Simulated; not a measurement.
# Zn2SeS (R3m): settings compared

The runs below take Zn2SeS through projected density of states, with LDA, PBEsol, r2SCAN, HSE06, PBE0, r2SCAN0.

All numbers are computed with an electronic-structure code; they aren't measurements. Logs are shortened: lines on timing, memory, paths and dates and some standing lists are left out, and cuts for length are marked.

## (1) The crystal as given

The structure is trigonal, space group R3m (No. 160). The conventional cell has a = 3.907 Å, b = 3.907 Å, c = 19.151 Å, α = 90.00°, β = 90.00°, γ = 120.00°. Se (site symmetry 3m) has 4 Zn at 2.42 to 2.45 Å as nearest neighbours. Around Zn (site symmetry 3m) lie 3 S at 2.37 Å and 1 Se at 2.45 Å. Zn (site symmetry 3m) is surrounded by 1 S at 2.33 Å and 3 Se at 2.42 Å. S (site symmetry 3m) is surrounded by 4 Zn at 2.33 to 2.37 Å.

The cell comes from a database or a generator and needn't be the stable form of this composition.

## (2) Projected density of states, LDA

input.yaml

```yaml
crystal:
  lattice:
    - [1.9537496344, 1.1279978773, 6.383653157]
    - [-1.9537496344, 1.1279978773, 6.383653157]
    - [0.0, -2.2559957547, 6.383653157]
  atoms:
    - { symbol: Se, position: [0.62452694, 0.62452694, 0.62452694] }
    - { symbol: Zn, position: [0.49637739, 0.49637739, 0.49637739] }
    - { symbol: Zn, position: [0.00374386, 0.00374386, 0.00374386] }
    - { symbol: S, position: [0.12535081, 0.12535081, 0.12535081] }
hamiltonian:
  xc: lda
  pseudopotentials: { kind: paw }
kpoints:
  mp_grid: { grid: [5, 5, 5] }
scf:
  occupations: { method: fermi_dirac, width: 0.05 }
  n_extra_bands: 10
output:
  forces: true
  stress: true
  eigenvalues: true
  dos: { projected: true, de: 0.05, nscf_kmesh: { grid: [8, 8, 8] } }
  write_density: true
  write_potential: true
  elf: true
  volumetric_format: npy
```

Potentials or basis: built-in PAW.

Launch:

```
$ dft run input.yaml --threads 2 --pin off --max-ram 5632MiB --backend cpu --events-out ev --progress --plain --runs-dir out
```

The log of the run:

```text
Warning: RAYON_NUM_THREADS=2 ignored (pool sized by the plan → 2); use --threads N
basis.fft_grid_basis auto: the FFT boxes are laid along the combinations [[1, -1, 0], [0, 1, 0], [0, -1, 1]] of the cell's own vectors, 3.907, 6.771 and 3.907 Å long. The dense box has 27×48×27 points. Along the cell's own vectors, as sized, it would have 48×48×48, 3.16 times as many. Of the 6 symmetry operations that the crystal satisfies within crystal.symmetry.tolerance (time reversal apart; of a slab, those that keep its plane) the dense box along the cell's own vectors carries 6, and the one as laid loses 4 of those. basis.fft_grid_basis: typed keeps the cell's own vectors: state it where this run's energies or levels are differenced outside the engine with another run's, or held beside a run that keeps those vectors. Those combinations have planes normal to reciprocal vector 3, as the cell's own vectors have. Each planar average written beside output.write_density, output.write_potential has a row for each plane of the box: 27. The volumetric files lie along those combinations, not along the cell's own vectors: a cube or XSF file states them, and fields.json those of NumPy files.
scf.n_extra_bands = 10 over 23 filled bands (N_el = 46.0): the run solves 33 bands
Engine: dft, x86_64-unknown-linux-gnu
Pseudopotentials: kind: paw
Pseudopotential: Se, paw, valence charge 16, recommended cutoff 420 eV (normal), Se.paw
Pseudopotential: Zn, paw, valence charge 12, recommended cutoff 420 eV (normal), Zn.paw
Pseudopotential: S, paw, valence charge 6, recommended cutoff 420 eV (normal), S.paw
Functional definition: SPW92
  exchange = slater_x
  correlation = pw_c
Crystal: 4 atoms, lattice volume = 84.411 Å³
Basis set: ecut = 420 eV, 1701 PW (Γ), FFT grids on a1−a2, a2, −a2+a3
Bands: 33, of which v1, the nominal top of the filled ones, is band 23 counted from 1 (22 counted from 0)
Symmetry: 6 space group operations
Space group: R3m (ITA 160), of the structure as read, at distance tolerance 4.4e-5 Å
k-points: 19 of 125 (time reversal used)
Non-local potential: Se, projectors of the file, l = 0: 2, l = 1: 2, l = 2: 3, l = 3: 1
Non-local potential: Zn, projectors of the file, l = 0: 2, l = 1: 2, l = 2: 3, l = 3: 1
Non-local potential: S, projectors of the file, l = 0: 2, l = 1: 2, l = 2: 2
PAW form: soft (Blöchl's): semilocal exchange-correlation on the pseudo side does not see the compensation charge
PAW frozen core: Se, regenerated for the run's functional, and the local potential with it (the file was generated under x = pbe(κ = 0.804, μ = 0.2195149727645171), c = pbe(β = 0.06672455060314922))
PAW frozen core: Zn, regenerated for the run's functional, and the local potential with it (the file was generated under x = pbe(κ = 0.804, μ = 0.2195149727645171), c = pbe(β = 0.06672455060314922))
PAW frozen core: S, regenerated for the run's functional, and the local potential with it (the file was generated under x = pbe(κ = 0.804, μ = 0.2195149727645171), c = pbe(β = 0.06672455060314922))
PAW one-centre angular grid: Se, 590 points (default); XC on 64 Gauss nodes
PAW one-centre angular grid: Zn, 590 points (default); XC on 64 Gauss nodes
PAW one-centre angular grid: S, 110 points (default); XC on 64 Gauss nodes
Initial density: superposition of atomic densities (neutral atoms: chi_scale 0, normalization atom), corrected by the library's trained network
Initial wavefunctions: pseudopotential atomic-orbital guess
Functional: x = slater, c = lda
SCF iter   1: F=—  HF=-12748.180837 eV  |F-HF|=—  |Δ(HF+E_count)|=         —  Δρ=6.14e-3  dr2=2.72e-2  ethr=1.77e-3  ⟨swp⟩=6.0  Hψ=2971  notcnv=0  defer=10
preconditioner: auto → Resta (q_TF=auto, 2.466 Å⁻¹)  ε∞=4.6  [insulator: Δε(μ)=1.229 eV  Ē_g=12.838 eV  σ=0.050 eV  W_gap=1.00  n_scr=22 (ndim 8)  ℏωp=24.2 eV  f_vac=0.070  D(μ)=0.00/eV (n_scr^D=0)  ε∞_Penn≈4.6]
SCF iter   2: F=—  HF=-12748.173448 eV  |F-HF|=—  |Δ(HF+E_count)|=   7.39e-3  Δρ=2.77e-3  dr2=6.77e-3  ethr=5.90e-5  ⟨swp⟩=2.5  Hψ=1096  notcnv=0  defer=38
SCF iter   3: F=—  HF=-12748.172253 eV  |F-HF|=—  |Δ(HF+E_count)|=   1.20e-3  Δρ=1.96e-3  dr2=1.61e-3  ethr=1.47e-5  ⟨swp⟩=2.0  Hψ=988  notcnv=0  defer=38
SCF iter   4: F=—  HF=-12748.171435 eV  |F-HF|=—  |Δ(HF+E_count)|=   8.18e-4  Δρ=4.21e-4  dr2=1.13e-4  ethr=3.50e-6  ⟨swp⟩=2.0  Hψ=859  notcnv=0  defer=38
SCF iter   5: F=—  HF=-12748.171427 eV  |F-HF|=—  |Δ(HF+E_count)|=   7.44e-6  Δρ=9.31e-5  dr2=1.36e-5  ethr=2.45e-7  ⟨swp⟩=2.0  Hψ=995  notcnv=0  defer=38
SCF iter   6: F=—  HF=-12748.171424 eV  |F-HF|=—  |Δ(HF+E_count)|=   3.24e-6  Δρ=4.50e-5  dr2=1.68e-6  ethr=2.96e-8  ⟨swp⟩=2.0  Hψ=1002  notcnv=0  defer=38
SCF iter   7: F=—  HF=-12748.171424 eV  |F-HF|=—  |Δ(HF+E_count)|=   8.92e-8  Δρ=2.44e-5  dr2=4.35e-7  ethr=3.65e-9  ⟨swp⟩=2.0  Hψ=1002  notcnv=0  defer=38
SCF iter   8: F=—  HF=-12748.171424 eV  |F-HF|=—  |Δ(HF+E_count)|=   8.02e-8  Δρ=1.48e-5  dr2=1.19e-7  ethr=9.45e-10  ⟨swp⟩=2.0  Hψ=869  notcnv=0  defer=38
SCF iter   9: F=-12748.171424 eV  HF=-12748.171424 eV  |F-HF|=4.57e-9  |Δ(HF+E_count)|=   6.23e-8  Δρ=3.51e-6  dr2=6.99e-9  ethr=2.17e-10  ⟨swp⟩=12.7  Hψ=4523  notcnv=0
SCF 1 converged in 9 iterations: F = -12748.171424 eV  dr2 = 6.99e-9
NSCF: frozen V_eff on 65 k-points
SCF converged after 9 iterations
Free energy (F): -12748.171424 eV
Harris-Foulkes:  -12748.171424 eV  (|F-HF|=4.57e-9)
Internal energy: -12748.171424 eV  (E = F + TS)
E sigma→0 (E₀):  -12748.171424 eV
Entropy (-TS):   -0.000000 eV (-0.000 meV/atom)
Fermi energy:    6.903868 eV
--- Per-component energies (eV) ---
  E_band       = -393.626826
  E_kinetic    = 489.648762
  E_local      = -6669.186700  (includes V_loc(G=0)·N_el)
  E_nonlocal   = 674.088907
  E_hartree    = 2996.891901
  E_xc         = -470.661825
  E_vxc        = -293.040266  (∫ρ·V_xc dr)
  E_paw        = -5908.801472  (= ΣΔE_a)
  E_vpaw       = -588.921095  (= ΣTr[D̂ρ^β])
  E_aug_tail   = -0.001286  (compensation charges beyond the density's cutoff)
  E_ewald      = -3865.634553
  E_core_change = 5.484842  (= ΣΔE_core)
  E_smearing   = -0.000000  (= −TS)
  E_closure    = 0.000000  (closes the sum)
  Σ components = -12748.171424   (vs F -12748.171424, Δ=0.00e0)
--- Forces (eV/Å), atoms counted from 1 ---
  atom   1  Se     0.00000000    -0.00000000     0.00256933
  atom   2  Zn     0.00000000    -0.00000000     0.00948025
  atom   3  Zn     0.00000000    -0.00000000     0.00439803
  atom   4  S     -0.00000000     0.00000000    -0.01644816
  max |Σ_I F_I| component: 5.48e-7 eV/Å
--- Stress (GPa, compression-positive) ---
       -3.508576       0.000000      -0.000000
        0.000000      -3.508576       0.000000
        0.000000       0.000000      -3.652573
  P = ⅓ Tr σ = -3.5566 GPa (-35.566 kbar)
--- Band table (eV; the first three rows and the last of 19) ---
  k-point 0: bands = ["-40.7128", "-40.7074", "-40.7074", "-40.6972", "-40.6972", "-7.1559", "-6.2735", "-0.5498", "-0.5498", "-0.5089", "-0.3544", "-0.3544", "-0.1214", "-0.1214", "-0.0134", "-0.0134", "0.1025", "0.7198", "5.0732", "5.0732", "6.0628", "6.2550", "6.2550", "7.4992", "8.8771", "12.0180", "12.0180", "12.0868", "12.6595", "12.6595", "14.5971", "16.5960", "17.3336"]
  k-point 1: bands = ["-40.7128", "-40.7075", "-40.7074", "-40.6972", "-40.6970", "-6.9033", "-6.1583", "-0.5455", "-0.4931", "-0.4651", "-0.3578", "-0.3030", "-0.1510", "-0.1220", "-0.0554", "-0.0141", "0.1242", "1.1162", "3.5756", "4.2101", "4.7133", "5.5810", "5.6813", "9.1690", "10.2017", "11.3284", "12.0093", "12.9012", "12.9518", "13.6986", "14.4018", "15.5664", "17.1237"]
  k-point 2: bands = ["-40.7126", "-40.7075", "-40.7074", "-40.6972", "-40.6968", "-6.3537", "-6.0446", "-0.4939", "-0.3955", "-0.3792", "-0.3001", "-0.2400", "-0.1641", "-0.1124", "-0.0452", "0.0064", "0.2085", "1.2830", "2.0771", "3.0047", "4.2280", "4.3335", "4.9221", "9.7719", "10.2036", "11.3753", "12.1521", "13.2552", "14.1312", "14.4343", "14.8165", "15.9839", "17.0086"]
  k-point 18: bands = ["-40.7128", "-40.7075", "-40.7074", "-40.6972", "-40.6970", "-6.6022", "-6.5111", "-0.5470", "-0.4765", "-0.4429", "-0.3739", "-0.3102", "-0.3060", "-0.1390", "-0.1378", "-0.0171", "-0.0129", "2.5739", "3.0144", "4.1357", "4.7094", "4.8449", "5.6822", "9.8551", "10.3796", "10.6257", "12.2370", "12.6599", "13.0437", "13.6281", "14.0637", "15.2963", "15.7726"]
```

Run time: 5 s. Hardware: 2 threads of Intel Xeon 6975P-C (Granite Rapids), shared host; peak memory 0.46 GiB.

What came out:

| Quantity | Value |
| --- | --- |
| Free energy | -12748.1714 eV |
| Pressure | -3.6 GPa |
| Largest force | 0.016 eV/Å |
| Band gap on the k mesh | 1.24 eV, direct |

Forces on the atoms (eV/Å):
```
Se   0.000  0.000  0.003
Zn   0.000  0.000  0.009
Zn   0.000  0.000  0.004
S    0.000  0.000 -0.016
```

Stress tensor (GPa, compression positive):
```
-3.51  0.00  0.00
 0.00 -3.51  0.00
 0.00  0.00 -3.65
```

Levels at points of the mesh, in eV from the valence-band top:
| k point | band 20 | band 21 | band 22 | band 23 | band 24 | band 25 | band 26 | band 27 |
| --- | --- | --- | --- | --- | --- | --- | --- | --- |
| (0.00, 0.00, 0.00) | -1.18 | -0.19 | 0.00 | 0.00 | 1.24 | 2.62 | 5.76 | 5.76 |

States per cell in windows of 1 eV (zero at the valence-band top; states under -8 eV left out):
| from (eV) | total | Zn 3d | S 3p | Se 4p | Zn 4s | S 3s | Se 4s |
| --- | --- | --- | --- | --- | --- | --- | --- |
| -8.0 | 0.00 | 0.00 | 0.00 | 0.00 | 0.00 | 0.00 | 0.00 |
| -7.0 | 20.00 | 18.77 | 0.54 | 0.42 | 0.17 | 0.04 | 0.03 |
| -6.0 | 0.62 | 0.06 | 0.24 | 0.15 | 0.15 | 0.01 | 0.01 |
| -5.0 | 2.42 | 0.32 | 0.69 | 0.67 | 0.60 | 0.05 | 0.05 |
| -4.0 | 1.27 | 0.14 | 0.61 | 0.31 | 0.11 | 0.03 | 0.03 |
| -3.0 | 3.28 | 0.23 | 1.58 | 1.21 | 0.09 | 0.02 | 0.02 |
| -2.0 | 3.26 | 0.22 | 1.24 | 1.61 | 0.04 | 0.01 | 0.01 |
| -1.0 | 1.15 | 0.08 | 0.26 | 0.76 | 0.01 | 0.00 | 0.00 |
| 0.0 | 0.00 | 0.00 | 0.00 | 0.00 | 0.00 | 0.00 | 0.00 |
| 1.0 | 0.01 | 0.00 | 0.00 | 0.00 | 0.01 | 0.00 | 0.00 |
| 2.0 | 0.35 | 0.00 | 0.04 | 0.03 | 0.17 | 0.03 | 0.01 |
| 3.0 | 2.54 | 0.01 | 0.26 | 0.19 | 0.84 | 0.06 | 0.05 |
| 4.0 | 2.20 | 0.01 | 0.18 | 0.24 | 0.63 | 0.02 | 0.02 |
| 5.0 | 2.56 | 0.00 | 0.12 | 0.13 | 0.31 | 0.01 | 0.01 |
| 6.0 | 2.77 | 0.00 | 0.05 | 0.06 | 0.08 | 0.00 | 0.00 |
| 7.0 | 2.55 | 0.00 | 0.05 | 0.05 | 0.10 | 0.00 | 0.00 |

Caveat: odd divisions of the mesh miss points on the zone boundary, where band edges often lie, so the gap on the mesh can be too wide; the PAW data sets come from PBE, with cores solved anew for the run's functional, which leaves a small shift of forces and pressure; the density of states is complete only up to the lowest level of the last band computed.

## (3) Projected density of states, PBEsol

input.yaml: that of step 2 with these lines changed.

```diff
@@ -11,3 +11,3 @@
 hamiltonian:
-  xc: lda
+  xc: pbesol
   pseudopotentials: { kind: paw }
```

Potentials or basis: built-in PAW.

Launch:

```
$ dft run input.yaml --threads 2 --pin off --max-ram 5632MiB --backend cpu --events-out ev --progress --plain --runs-dir out
```

Run time: 5.1 s. Hardware: 2 threads of Intel Xeon 6975P-C (Granite Rapids), shared host; peak memory 0.47 GiB.

The run converged. Its results:

```yaml
Free_energy: -12873.8236 eV
Pressure: -1.1 GPa
Largest_force: 0.022 eV/Å
Band_gap_on_the_k_mesh: 1.37 eV, direct
```

Forces in eV/Å, atoms in the order of the input:
```
Se   0.000  0.000 -0.022
Zn   0.000  0.000 -0.006
Zn   0.000  0.000  0.019
S    0.000  0.000  0.008
```

Stress tensor (GPa, compression positive):
```
-1.08  0.00  0.00
 0.00 -1.08  0.00
 0.00  0.00 -1.20
```

Levels at points of the mesh, in eV from the valence-band top:
| k point | band 21 | band 22 | band 23 | band 24 | band 25 | band 26 |
| --- | --- | --- | --- | --- | --- | --- |
| (0.00, 0.00, 0.00) | -0.19 | 0.00 | 0.00 | 1.37 | 2.72 | 5.81 |

States per cell in windows of 1 eV (zero at the valence-band top; states under -8 eV left out):
```
from (eV)  total  Zn 3d  S 3p  Se 4p  Zn 4s  S 3s  Se 4s
     -8.0   0.00   0.00  0.00   0.00   0.00  0.00   0.00
     -7.0  18.52  17.32  0.56   0.43   0.16  0.01   0.01
     -6.0   1.83   1.41  0.15   0.11   0.10  0.03   0.03
     -5.0   2.58   0.36  0.75   0.70   0.63  0.05   0.05
     -4.0   1.21   0.15  0.56   0.28   0.12  0.03   0.03
     -3.0   3.25   0.24  1.56   1.18   0.09  0.02   0.02
     -2.0   3.30   0.23  1.29   1.58   0.04  0.01   0.01
     -1.0   1.31   0.09  0.31   0.86   0.01  0.00   0.00
      0.0   0.00   0.00  0.00   0.00   0.00  0.00   0.00
      1.0   0.01   0.00  0.00   0.00   0.00  0.00   0.00
      2.0   0.21   0.00  0.03   0.02   0.11  0.02   0.01
      3.0   2.24   0.01  0.23   0.16   0.76  0.07   0.05
      4.0   2.46   0.01  0.20   0.26   0.73  0.02   0.03
      5.0   2.40   0.00  0.13   0.13   0.33  0.01   0.01
      6.0   2.78   0.00  0.05   0.07   0.11  0.00   0.00
      7.0   2.63   0.00  0.04   0.06   0.10  0.00   0.00
```

Caveat: odd divisions of the mesh miss points on the zone boundary, where band edges often lie, so the gap on the mesh can be too wide; the PAW data sets come from PBE, with cores solved anew for the run's functional, which leaves a small shift of forces and pressure; the density of states is complete only up to the lowest level of the last band computed.

## (4) Projected density of states, r2SCAN

input.yaml: that of step 3 with these lines changed.

```diff
@@ -11,3 +11,3 @@
 hamiltonian:
-  xc: pbesol
+  xc: r2scan
   pseudopotentials: { kind: paw }
```

Launch:

```
$ dft run input.yaml --threads 2 --pin off --max-ram 5632MiB --backend cpu --events-out ev --progress --plain --runs-dir out
```

Wall time 10 s (2 threads of Intel Xeon 6975P-C (Granite Rapids), shared host); peak memory 0.62 GiB.

Results (log left out):

- Free energy: -13038.8855 eV
- Pressure: 0.1 GPa
- Largest force: 0.022 eV/Å
- Band gap on the k mesh: 2.04 eV, direct

Forces in eV/Å, atoms in the order of the input:
```
Se   0.000  0.000 -0.022
Zn   0.000  0.000  0.006
Zn   0.000  0.000  0.005
S    0.000  0.000  0.010
```

Stress tensor (GPa, compression positive):
```
0.12 0.00 0.00
0.00 0.12 0.00
0.00 0.00 0.03
```

Levels at points of the mesh, in eV from the valence-band top:
```
           k point  band 21  band 22  band 23  band 24  band 25  band 26
(0.00, 0.00, 0.00)    -0.20     0.00     0.00     2.04     3.34     6.38
```

States per cell in windows of 0.5 eV (zero at the valence-band top; states under -8 eV left out):
```
from (eV)  total  Zn 3d  S 3p  Se 4p  Zn 4s  S 3s  Se 4s
     -8.0   0.00   0.00  0.00   0.00   0.00  0.00   0.00
     -7.5   0.00   0.00  0.00   0.00   0.00  0.00   0.00
     -7.0   8.90   8.00  0.50   0.31   0.08  0.00   0.00
     -6.5  11.00  10.62  0.09   0.14   0.08  0.03   0.03
     -6.0   0.10   0.09  0.00   0.00   0.00  0.00   0.00
     -5.5   0.51   0.05  0.20   0.14   0.11  0.01   0.01
     -5.0   1.73   0.22  0.53   0.49   0.43  0.03   0.02
     -4.5   0.72   0.12  0.21   0.20   0.13  0.02   0.02
     -4.0   0.43   0.07  0.16   0.09   0.06  0.02   0.02
     -3.5   0.86   0.09  0.46   0.22   0.04  0.01   0.01
     -3.0   1.44   0.12  0.68   0.53   0.04  0.01   0.01
     -2.5   1.85   0.13  0.92   0.67   0.03  0.01   0.01
     -2.0   1.55   0.11  0.66   0.69   0.02  0.01   0.01
     -1.5   1.71   0.12  0.57   0.93   0.01  0.00   0.01
     -1.0   0.88   0.06  0.21   0.57   0.00  0.00   0.00
     -0.5   0.32   0.02  0.06   0.23   0.00  0.00   0.00
      0.0   0.00   0.00  0.00   0.00   0.00  0.00   0.00
      0.5   0.00   0.00  0.00   0.00   0.00  0.00   0.00
      1.0   0.00   0.00  0.00   0.00   0.00  0.00   0.00
      1.5   0.00   0.00  0.00   0.00   0.00  0.00   0.00
      2.0   0.00   0.00  0.00   0.00   0.00  0.00   0.00
      2.5   0.03   0.00  0.00   0.00   0.02  0.01   0.00
      3.0   0.15   0.00  0.02   0.01   0.08  0.02   0.01
      3.5   0.72   0.00  0.07   0.04   0.27  0.03   0.02
      4.0   1.50   0.00  0.14   0.10   0.49  0.03   0.03
      4.5   1.57   0.00  0.13   0.14   0.51  0.02   0.03
      5.0   0.93   0.00  0.06   0.10   0.26  0.01   0.01
      5.5   0.91   0.00  0.07   0.05   0.19  0.00   0.00
      6.0   1.40   0.00  0.04   0.07   0.15  0.00   0.00
      6.5   0.97   0.00  0.02   0.03   0.07  0.00   0.00
      7.0   1.68   0.00  0.03   0.03   0.04  0.00   0.00
      7.5   1.49   0.00  0.02   0.03   0.05  0.00   0.00
```

Caveat: odd divisions of the mesh miss points on the zone boundary, where band edges often lie, so the gap on the mesh can be too wide; the PAW data sets come from PBE, with cores solved anew for the run's functional, which leaves a small shift of forces and pressure; the density of states is complete only up to the lowest level of the last band computed.

(Part 1 of 2 ends here.)
